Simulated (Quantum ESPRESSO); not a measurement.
HfPbO3:

```
CELL_PARAMETERS angstrom
4.15548 0.00000 0.00000
0.00000 4.15548 0.00000
0.00000 0.00000 4.15548
ATOMIC_POSITIONS crystal
Pb 0.00000 0.00000 0.00000
Hf 0.50000 0.50000 0.50000
O 0.50000 0.50000 0.00000
O 0.50000 0.00000 0.50000
O 0.00000 0.50000 0.50000
```

The cell comes from a database or a generator and needn't be the stable form of this composition.

* Program: Quantum ESPRESSO 7.5
* Task: single point
* Functional: PBE
* Potentials or basis: SSSP 1.3 efficiency PBE
* Cutoff: 816 eV
* Density cutoff: 5987 eV
* k mesh: 7 × 7 × 7
* Occupations: fermi-dirac, width 0.05 eV
* Spin: no spin polarisation

On this cell: pressure 0.2 GPa; largest force zero by symmetry; band gap on the k mesh 2.69 eV, indirect (least direct gap 2.83 eV).

The same run follows on a disturbed copy (atoms moved at random, drawn with an rms of 0.05 Å):

```
CELL_PARAMETERS angstrom
4.15548 0.00000 0.00000
0.00000 4.15548 0.00000
0.00000 0.00000 4.15548
ATOMIC_POSITIONS crystal
Pb 0.98970 0.99872 0.99316
Hf 0.50978 0.50098 0.49812
O 0.50494 0.50292 0.99597
O 0.50696 0.99911 0.49394
O 0.99465 0.50871 0.50084
```

What does the disturbed cell give?

The energy moves by +5.1 meV/atom; pressure 0.6 GPa; largest force 0.810 eV/Å; band gap on the k mesh 2.69 eV, indirect (least direct gap 2.82 eV).

Forces in eV/Å, atoms in the order of the input:
```
Pb  -0.023 -0.079 -0.003
Hf  -0.692 -0.086 -0.118
O   -0.042 -0.032  0.101
O   -0.052  0.255  0.026
O    0.808 -0.057 -0.005
```

Stress tensor (GPa, compression positive):
```
 0.98 -0.02  0.01
-0.02  0.39 -0.01
 0.01 -0.01  0.37
```

Caveats: spin-orbit coupling is left out, which as a rule narrows the gap of such compounds by several tenths of an eV; an odd mesh through Γ misses points on the zone boundary, where band edges often lie.

Of two timed runs behind this (PBE single point; inputs of 5 atoms), the shorter took 74 s of wall time and the longer 7.9 min, on one thread of Arm Neoverse V1. Launch command of the longer: `OMP_NUM_THREADS=1 pw.x -in pw.in > pw.out`. The hosts were shared with other jobs, which can slow a run.
